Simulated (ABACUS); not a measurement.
# NaCoO2 (R-3m) in ABACUS: reference runs

Reference runs on NaCoO2: the cell as given.

Program: ABACUS 3.10.1. These are calculated values, not measurements. Logs are shortened: lines on timing, memory, paths and dates and some standing lists are left out, and cuts for length are marked.

## Step 1: The structure

It takes space group R-3m (No. 166, trigonal). The conventional cell has a = 2.881 Å, b = 2.881 Å, c = 15.440 Å, α = 90.00°, β = 90.00°, γ = 120.00°. Co (site symmetry -3m) has 6 O at 1.93 Å as nearest neighbours. Around Na (site symmetry -3m) lie 6 O at 2.30 Å. O (site symmetry 3m) is surrounded by 3 Co at 1.93 Å.

The cell is a database's computed one.

## Step 2: Single point, PBE, collinear spin, ferromagnetic start

INPUT

```
INPUT_PARAMETERS
suffix              NaCoO2
calculation         scf
basis_type          pw
pseudo_dir          ./
symmetry            1
dft_functional      pbe
ecutwfc             97
pseudo_rcut         10
nspin               2
nbands              24
ks_solver           dav
smearing_method     fd
smearing_sigma      0.00367493
scf_thr             1e-08
scf_nmax            100
mixing_type         broyden
mixing_beta         0.4
cal_force           1
cal_stress          1
out_chg             1
out_pot             2
out_elf             1
```

STRU

```
ATOMIC_SPECIES
Co 58.9332 Co.upf
Na 22.9898 Na.upf
O 15.9990 O.upf

LATTICE_CONSTANT
1.8897261246

LATTICE_VECTORS
1.4406845822 0.8317796313 5.1466551420
-1.4406845822 0.8317796313 5.1466551420
0.0000000000 -1.6635592627 5.1466551420

ATOMIC_POSITIONS
Direct

Co
0.0
1
0.5000000000 0.5000000000 0.5000000000 1 1 1 mag 2

Na
0.0
1
0.0000000000 0.0000000000 0.0000000000 1 1 1 mag 0

O
0.0
2
0.7694070600 0.7694070600 0.7694070600 1 1 1 mag 0
0.2305929400 0.2305929400 0.2305929400 1 1 1 mag 0
```

KPT

```
K_POINTS
0
Gamma
11 11 11 0 0 0
```

Potentials or basis: PseudoDojo NC SR 0.4.1 PBE standard, plane waves.

Started as:

```sh
> OMP_NUM_THREADS=1 mpirun -np 4 abacus > log
```

running log:

```text
ABACUS v3.10.1

               Atomic-orbital Based Ab-initio Computation at UStc

 ------------------------------------------------------------------------------------

 READING GENERAL INFORMATION
                           global_out_dir = OUT.NaCoO2/
                           global_in_card = INPUT
                               pseudo_dir = ./
                              orbital_dir =
                                    DSIZE = 4
                                    GSIZE = 1

 READING UNITCELL INFORMATION
                                    ntype = 3
                  lattice constant (Bohr) = 1.88973
              lattice constant (Angstrom) = 1

 READING ATOM TYPE 1
                               atom label = Co
                      L=0, number of zeta = 1
                      L=1, number of zeta = 1
                      L=2, number of zeta = 1
             number of atom for this type = 1
               magnetization of element 1 = 2

 READING ATOM TYPE 2
                               atom label = Na
                      L=0, number of zeta = 1
                      L=1, number of zeta = 1
                      L=2, number of zeta = 1
             number of atom for this type = 1
               magnetization of element 2 = 0

 READING ATOM TYPE 3
                               atom label = O
                      L=0, number of zeta = 1
                      L=1, number of zeta = 1
                      L=2, number of zeta = 1
             number of atom for this type = 2
               magnetization of element 3 = 0

                        TOTAL ATOM NUMBER = 4
DIRECT COORDINATES
    atom                   x                   y                   z     mag                  vx                  vy                  vz
taud_Co1            0.5000000000        0.5000000000        0.5000000000  2.0000        0.0000000000        0.0000000000        0.0000000000
taud_Na1            0.0000000000        0.0000000000        0.0000000000  0.0000        0.0000000000        0.0000000000        0.0000000000
taud_O1            0.7694070600        0.7694070600        0.7694070600  0.0000        0.0000000000        0.0000000000        0.0000000000
taud_O2            0.2305929400        0.2305929400        0.2305929400  0.0000        0.0000000000        0.0000000000        0.0000000000

                          Volume (Bohr^3) = 249.718
                             Volume (A^3) = 37.0044

 Lattice vectors: (Cartesian coordinate: in unit of a_0)
             +1.44068            +0.83178            +5.14666
             -1.44068            +0.83178            +5.14666
                   +0            -1.66356            +5.14666
 Reciprocal vectors: (Cartesian coordinate: in unit of 2 pi/a_0)
            +0.347057           +0.200374           +0.064767
            -0.347057           +0.200374           +0.064767
                   +0           -0.400747           +0.064767
 The esolver type has been set to : ksdft_pw

                PAO radial cut off (Bohr) = 10

 Read in pseudopotential file is Co.upf
                     pseudopotential type = NC
          exchange-correlation functional = PBE
                 nonlocal core correction = 1
                        valence electrons = 17
                                     lmax = 2
                           number of zeta = 4
                     number of projectors = 6
                           L of projector = 0
                           L of projector = 0
                           L of projector = 1
                           L of projector = 1
                           L of projector = 2
                           L of projector = 2
                PAO radial cut off (Bohr) = 10

 Read in pseudopotential file is Na.upf
                     pseudopotential type = NC
          exchange-correlation functional = PBE
                 nonlocal core correction = 0
                        valence electrons = 9
                                     lmax = 1
                           number of zeta = 3
                     number of projectors = 4
                           L of projector = 0
                           L of projector = 0
                           L of projector = 1
                           L of projector = 1
                PAO radial cut off (Bohr) = 10

 Read in pseudopotential file is O.upf
                     pseudopotential type = NC
          exchange-correlation functional = PBE
                 nonlocal core correction = 1
                        valence electrons = 6
                                     lmax = 2
                           number of zeta = 2
                     number of projectors = 5
                           L of projector = 0
                           L of projector = 0
                           L of projector = 1
                           L of projector = 1
                           L of projector = 2
     initial pseudo atomic orbital number = 23
 The readin total magnetization is 2

 SETUP THE ELECTRONS NUMBER
            electron number of element Co = 17
      total electron number of element Co = 17
            electron number of element Na = 9
      total electron number of element Na = 9
[... 88 lines left out ...]
                                       S3 = 0
                                       S4 = 0
                                       S6 = 2
               POINT GROUP IN SPACE GROUP = D_3d

 SETUP K-POINTS
                                    nspin = 2
                   Input type of k points = Monkhorst-Pack(Gamma)
                                   nkstot = 1331
                       right hand lattice = 1
(for reciprocal lattice: )
                             BRAVAIS TYPE = 7
                     BRAVAIS LATTICE NAME = 07. Rhombohedral (Trigonal) cell
                                    ibrav = 7
                       right hand lattice = 1
(for k-lattice: )
                             BRAVAIS TYPE = 7
                     BRAVAIS LATTICE NAME = 07. Rhombohedral (Trigonal) cell
                                    ibrav = 7
                       right hand lattice = 1
                        ROTATION MATRICES = 12
                               nkstot_ibz = 146
K-POINTS REDUCTION ACCORDING TO SYMMETRY
     IBZ    DIRECT_X    DIRECT_Y    DIRECT_Z  WEIGHT  ibz2bz
       1  0.00000000  0.00000000  0.00000000  0.0008       0
       2  0.09090909  0.00000000  0.00000000  0.0045       1
       3  0.18181818  0.00000000  0.00000000  0.0045       2
       4  0.27272727  0.00000000  0.00000000  0.0045       3
       5  0.36363636  0.00000000  0.00000000  0.0045       4
       6  0.45454545  0.00000000  0.00000000  0.0045       5
[... 22 lines left out ...]
      29 -0.27272727  0.36363636  0.00000000  0.0090      40
      30 -0.27272727  0.27272727  0.00000000  0.0045      41
[... 116 further k points ...]

                               nkstot now = 146
[... K-POINTS DIRECT COORDINATES: 146 rows ...]

           k-point number in this process = 146
       minimum distributed K point number = 146
[... stars of the k points ...]
                             nks(nspin=2) = 292
                          nkstot(nspin=2) = 292

[... K-POINTS CARTESIAN COORDINATES: 292 rows ...]

[... K-POINTS DIRECT COORDINATES: 292 rows ...]

 SETUP PLANE WAVES FOR WAVE FUNCTIONS
     energy cutoff for wavefunc (unit:Ry) = 97
              fft grid for wave functions = [ 72, 72, 72 ]
                    number of plane waves = 5759
                         number of sticks = 519

 PARALLEL PW FOR WAVE FUNCTIONS
     PROC   COLUMNS(POT)             PW
        1            130           1440
        2            130           1440
        3            129           1439
        4            130           1440
 --------------- sum -------------------
        4            519           5759

 SETUP NONLOCAL PSEUDOPOTENTIALS IN PLANE WAVE BASIS
 Co non-local projectors:
 projector 1 L=0
 projector 2 L=0
 projector 3 L=1
 projector 4 L=1
 projector 5 L=2
 projector 6 L=2
 Na non-local projectors:
 projector 1 L=0
 projector 2 L=0
 projector 3 L=1
 projector 4 L=1
 O non-local projectors:
 projector 1 L=0
 projector 2 L=0
 projector 3 L=1
 projector 4 L=1
 projector 5 L=2
      TOTAL NUMBER OF NONLOCAL PROJECTORS = 52

 Init Non-Local PseudoPotential table :
 Init Non-Local-Pseudopotential done.

                                     npwx = 1018

 Make real space PAO into reciprocal space.
       max mesh points in Pseudopotential = 1001
     dq(describe PAO in reciprocal space) = 0.01
                                    max q = 1186

 number of pseudo atomic orbitals for Co is 4
WARNING: norm of atomic wavefunction # 4 of atomic type Co is 0.999928, renormalized

 number of pseudo atomic orbitals for Na is 3
WARNING: norm of atomic wavefunction # 3 of atomic type Na is 0.996862, renormalized

 number of pseudo atomic orbitals for O is 2

 -------------------------------------------
 SELF-CONSISTENT
 -------------------------------------------
                                 init_chg = atomic

 PW ALGORITHM --------------- ION=   1  ELEC=   1--------------------------------
          total magnetism (Bohr mag/cell) = 1.13936
       absolute magnetism (Bohr mag/cell) = 1.17371
                        nelec for spin up = 19.5697
                      nelec for spin down = 18.4303
[... 177 lines left out ...]
 Density error is 2.68442611526e-09
                          Error Threshold = 1.49764173494e-10
----------------------------------------------------------
     Energy           Rydberg                 eV
----------------------------------------------------------
 E_KohnSham     -463.7050774836      -6309.0312453081
 E_KS(sigma->0) -463.7050769983      -6309.0312387062
 E_Harris       -463.7050497312      -6309.0308677175
 E_band         -36.0088313692       -489.9252849420
 E_one_elec     -254.9432554524      -3468.6809408217
 E_Hartree      148.8505752567       2025.2159740686
 E_xc           -86.6873003977       -1179.4412296458
 E_Ewald        -270.9250959198      -3686.1250357054
 E_entropy(-TS) -0.0000009705        -0.0000132039
 E_descf        0.0000000000         0.0000000000
 E_exx          0.0000000000         0.0000000000
 E_Fermi        0.8635854570         11.7496829255
----------------------------------------------------------

 charge density convergence is achieved
 final etot is -6309.0312453 eV
 EFERMI = 11.749682926 eV
The vacuum level is 5.1467569357 eV

 STATE ENERGY(eV) AND OCCUPATIONS    NSPIN == 2
SPIN UP :
 1/146 kpoint (Cartesian) = 0.0000 0.0000 0.0000 (1002 pws)
       1       -83.8572    0.000751315
       2       -47.1506    0.000751315
       3       -47.1506    0.000751315
       4       -47.0504    0.000751315
       5       -40.0630    0.000751315
       6       -12.1055    0.000751315
[... 146 lines left out ...]
      23        20.4616    9.62519e-79
      24        21.9014        0.00000

[... levels at 286 further k points ...]

------------------------------------------------------------------------------------------
 TOTAL-FORCE (eV/Angstrom)
------------------------------------------------------------------------------------------
                       Co1         0.0000000000         0.0000000000         0.0000000000
                       Na1         0.0000000000         0.0000000000         0.0000000000
                        O1         0.0000000000         0.0000000000         0.1134923227
                        O2         0.0000000000         0.0000000000        -0.1134923227
------------------------------------------------------------------------------------------

----------------------------------------------------------------
 TOTAL-STRESS (KBAR)
----------------------------------------------------------------
        69.0559056598         0.0000000000        -0.0000000000
        -0.0000000000        69.0559056626         0.0000000004
         0.0000000000         0.0000000004        39.8651356831
----------------------------------------------------------------
 TOTAL-PRESSURE: 59.325649 KBAR

 --------------------------------------------
 !FINAL_ETOT_IS -6309.0312453081314743 eV
 --------------------------------------------
```

It took 6.3 min on 4 MPI ranks of Intel Xeon Platinum 8488C (Sapphire Rapids), shared host; peak memory 0.84 GiB.

Results:

```yaml
Free_energy: -6309.0312 eV
Pressure: 5.9 GPa
Largest_force: 0.113 eV/Å
Band_gap_on_the_k_mesh: 0.86 eV, indirect (least direct gap 0.94 eV)
Net_moment: 0.00 μB per cell
Absolute_moment: 0.00 μB per cell
```

Forces on the atoms (eV/Å):
```
Co   0.000  0.000  0.000
Na   0.000  0.000  0.000
O    0.000  0.000  0.113
O    0.000  0.000 -0.113
```

Stress tensor (GPa, compression positive):
```
6.91 0.00 0.00
0.00 6.91 0.00
0.00 0.00 3.99
```

Levels at points of the mesh, in eV from the valence-band top:
Spin up:
| k point | band 16 | band 17 | band 18 | band 19 | band 20 | band 21 |
| --- | --- | --- | --- | --- | --- | --- |
| (0.00, 0.00, 0.00) | -2.30 | -1.18 | -1.18 | -0.22 | 1.91 | 1.91 |
Spin down:
```
           k point  band 17  band 18  band 19  band 20  band 21
(0.00, 0.00, 0.00)    -1.18    -1.18    -0.22     1.91     1.91
```

Caveat: the starting moments collapsed, and a magnetic state may lie lower; an odd mesh through Γ misses points on the zone boundary, where band edges often lie.
